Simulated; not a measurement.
## Si₁₆W₈O: course of a relaxation

Method: DFT PBE, scalar-relativistic, plane waves, PAW. Run with 420 eV cutoff, 4×4×3 k-mesh, shifted by half a step, Gaussian smearing of 0.10 eV, no spin polarisation.

What was changed: O interstitial, charge +0, atoms relaxed.

Spin-orbit coupling is left out, which matters for the bands and energies of heavy elements.

In a supercell of 25 atoms the defect feels its periodic images, and the cell reads as a metal on the mesh, so a level in the gap can't be told from a carrier in the bands.

Spin polarisation was left out.

Command:

```bash
dft run input.yaml --threads 4 --pin off --max-ram 10240MiB --backend cpu --events-out ev --progress --plain --runs-dir out
```

Input:

```yaml
crystal:
  lattice:
    - [0.0, -6.4579906303, 0.0]
    - [-6.4579906303, 0.0, 0.0]
    - [0.0, 0.0, -7.866827823]
  atoms:
    - { symbol: Si, position: [0.5, 0.5, 0.6654255944] }
    - { symbol: Si, position: [0.5, 0.0, 0.6654255944] }
    - { symbol: Si, position: [0.0, 0.5, 0.6654255944] }
    - { symbol: Si, position: [0.25, 0.25, 0.1654255944] }
    - { symbol: Si, position: [0.0, 0.0, 0.6654255944] }
    - { symbol: Si, position: [0.25, 0.75, 0.1654255944] }
    - { symbol: Si, position: [0.75, 0.25, 0.1654255944] }
    - { symbol: Si, position: [0.75, 0.75, 0.1654255944] }
    - { symbol: Si, position: [0.75, 0.75, 0.8345744056] }
    - { symbol: Si, position: [0.75, 0.25, 0.8345744056] }
    - { symbol: Si, position: [0.25, 0.75, 0.8345744056] }
    - { symbol: Si, position: [0.5, 0.5, 0.3345744056] }
    - { symbol: Si, position: [0.25, 0.25, 0.8345744056] }
    - { symbol: Si, position: [0.5, 0.0, 0.3345744056] }
    - { symbol: Si, position: [0.0, 0.5, 0.3345744056] }
    - { symbol: Si, position: [1.0, 1.0, 0.3345744056] }
    - { symbol: W, position: [0.75, 0.75, 0.5] }
    - { symbol: W, position: [0.75, 0.25, 0.5] }
    - { symbol: W, position: [0.25, 0.75, 0.5] }
    - { symbol: W, position: [0.5, 0.5, 0.0] }
    - { symbol: W, position: [0.25, 0.25, 0.5] }
    - { symbol: W, position: [0.5, 0.0, 0.0] }
    - { symbol: W, position: [0.0, 0.5, 0.0] }
    - { symbol: W, position: [0.0, 1.0, 1.0] }
    - { symbol: O, position: [-0.0032346872, 0.7247320203, 0.7578696893] }
basis:
  ecutwfc: 420
  xc_grid: 2
kpoints:
  mp_grid: { grid: [4, 4, 3], shift: [0.5, 0.5, 0.0] }
hamiltonian:
  xc: pbe
scf:
  occupations: { method: gaussian, width: 0.1 }
output:
  forces: true
  stress: false
  eigenvalues: true
  write_density: true
  write_potential: true
  elf: true
  volumetric_format: npy
relax:
  adjacent_minimum: "off"
  f_tol: 0.02
  max_steps: 60
```

F is the free energy.

Steps:

```tsv
step	F − F(1) (eV)	largest force component (eV/Å)
1	0.0000	5.680
2	-1.6207	2.895
3	-2.8630	2.578
4	-3.3843	1.333
5	-3.8393	1.309
6	-4.0669	1.291
7	-4.0373	1.230
8	-4.1215	0.052
9	-4.1261	0.109
10	-4.1294	0.111
11	-4.1552	0.219
12	-4.1626	0.112
13	-4.1752	0.042
14	-4.1757	0.012
```

Relaxed structure:

```xyz
25
Lattice="0.0000 -6.4580 0.0000 -6.4580 0.0000 0.0000 0.0000 0.0000 -7.8668" Properties=species:S:1:pos:R:3 pbc="T T T"
Si   -3.2803   -3.2800   -5.2388
Si   -0.0582   -3.2282   -5.2192
Si   -3.2079   -0.0778   -4.8591
Si   -1.6365   -1.6498   -1.3429
Si   -0.0058   -0.0061   -5.2388
Si   -4.8697   -1.6430   -1.3294
Si   -1.6432   -4.8742   -1.3298
Si   -4.8815   -4.8626   -1.2573
Si   -4.9874   -4.7567   -6.5020
Si   -1.5879   -4.8042   -6.5901
Si   -4.9407   -1.6985   -6.5896
Si   -3.2635   -3.2465   -2.6281
Si   -1.6474   -1.6386   -6.5789
Si   -0.0284   -3.2575   -2.6029
Si   -3.3042    0.0182   -2.5762
Si   -6.4980   -6.4804   -2.6282
W    -4.9438   -4.8004   -3.8340
W    -1.6377   -4.8469   -3.9336
W    -4.8971   -1.6486   -3.9333
W    -3.2637   -3.2622   -0.0038
W    -1.6200   -1.6661   -3.9545
W    -0.0572   -3.2292   -0.0209
W    -3.1935   -0.0916   -0.1854
W    -6.4815   -0.0229   -7.8712
O    -3.7828    0.4948   -6.2491
```

The run converged. It took 4.8 min on 4 threads of Oxide Virtual Turin-like Processor (Zen 5), on a shared host, peak memory 1.5 GiB.